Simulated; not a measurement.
Runs of the program on GeSe. Symmetry: Fm-3m, No. 225, cubic system. Conventional cell: a = 5.617 Å, b = 5.617 Å, c = 5.617 Å, α = 90.00°, β = 90.00°, γ = 90.00°. Se (site symmetry m-3m) has 6 Ge at 2.81 Å as nearest neighbours. Ge (site symmetry m-3m) is surrounded by 6 Se at 2.81 Å. Measurements of this composition are mostly on another form, of space group No. 62.

| task | level | cell | k mesh | smearing | gap on the mesh (eV) | pressure (GPa) | relaxed volume (Å³/atom) |
| --- | --- | --- | --- | --- | --- | --- | --- |
| single point | PBE | as given | 8 × 8 × 8 | gaussian 0.029 eV | 0.14 | 1.4 | - |
| relaxation of cell and atoms | RPBE+D4 | relaxed | 8 × 8 × 8 | fermi-dirac 0.05 eV | 0.25 | 0.0 | 21.33 |
| relaxation of cell and atoms | revPBE+D4 | relaxed | 8 × 8 × 8 | fermi-dirac 0.05 eV | (b) | 0.0 | 21.46 |
| relaxation of cell and atoms | BLYP+D4 | relaxed | 8 × 8 × 8 | fermi-dirac 0.05 eV | 0.26 | 0.0 | 23.86 |
| relaxation of cell and atoms | BLYP+D3(BJ) | relaxed | 8 × 8 × 8 | fermi-dirac 0.05 eV | 0.35 | 0.0 | 24.70 |
| single point | PBE | as given | 8 × 8 × 8 | gaussian 0.03 eV | 0.14 | 1.4 | - |
| relaxation of cell and atoms | revPBE+D3(BJ) | relaxed | 8 × 8 × 8 | fermi-dirac 0.05 eV | 0.26 | 0.0 | (a) |
| phonons | LDA | as given | 6 × 6 × 6 | fermi-dirac 0.05 eV | (c) | - | - |

Alike in all rows: potentials or basis built-in PAW; no spin polarisation; cutoff (eV) 420.

Fill in the values left out.

(a) 21.34; (b) 0.24; (c) 0.16.

Caveats: the PAW data sets come from PBE, with cores solved anew for the run's functional, which leaves a small shift of forces and pressure (some runs); the plane-wave basis is chosen anew once the cell has moved, so the energies of steps on either side of that aren't comparable (some runs); some modes are imaginary (some runs).

A k mesh can miss the band edges, and the runs leave out spin-orbit coupling on Ge, Se.

Wall time of the runs: PBE single point (2 runs, 2 atoms), 0.63 s each; LDA phonon run, 3.2 s; revPBE+D4 cell relaxation (2 atoms), 3.7 s; revPBE+D3(BJ) cell relaxation (2 atoms), 3.8 s; RPBE+D4 cell relaxation (2 atoms), 4 s; BLYP+D4 cell relaxation (2 atoms), 5.3 s; BLYP+D3(BJ) cell relaxation (2 atoms), 8.2 s. They ran on 2 threads of Intel Xeon Platinum 8488C (Sapphire Rapids). Each time covers all that its run computed. The hosts were shared with other jobs. The program was a development build.
